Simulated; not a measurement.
## Cu$_{3}$Sn (Pmmn)

Theory: DFT r2SCAN, scalar-relativistic, plane waves, PAW.

Cutoff 500 eV; k points 8×8×8 on the computed 8-atom cell (Γ-centred); Gaussian smearing, width 0.10 eV; no spin polarisation.

The structure is relaxed at this level of theory with its symmetry kept. Whether it is the stable form of this composition wasn't checked.

```yaml
crystal:
  lattice:
    - [4.26962, 0.00000, 0.00000]
    - [0.00000, 5.48222, 0.00000]
    - [0.00000, 0.00000, 4.79646]
  atoms:
    - { symbol: Cu, position: [0.50000, 0.00000, 0.29751] }
    - { symbol: Cu, position: [0.00000, 0.50000, 0.70249] }
    - { symbol: Cu, position: [0.00000, 0.24618, 0.15462] }
    - { symbol: Cu, position: [0.00000, 0.75382, 0.15462] }
    - { symbol: Cu, position: [0.50000, 0.74618, 0.84538] }
    - { symbol: Cu, position: [0.50000, 0.25382, 0.84538] }
    - { symbol: Sn, position: [0.00000, 0.00000, 0.65673] }
    - { symbol: Sn, position: [0.50000, 0.50000, 0.34327] }
```

| Item | Value |
| --- | --- |
| Space group | Pmmn (No. 59) |
| Volume per atom | 14.03 Å³ |
| Formation energy from the elements' standard states (uncorrected) | +0.031 eV/atom |
| Generalised Kohn–Sham band gap | none (metal) |
| Density of states at the Fermi level | 2.05 states/eV per cell |
| Löwdin character within 0.5 eV of the Fermi level | Sn 5p 42 %, Cu 3d 25 %, Cu 4s 13 %, unprojected 14 % |
| Bader charges (e) | Cu (2 in the cell) -0.08, Cu (4 in the cell) -0.07, Sn (2 in the cell) 0.23 |

Cost: 1 run of about 13 core-minutes, on Arm Neoverse V1 (shared hosts).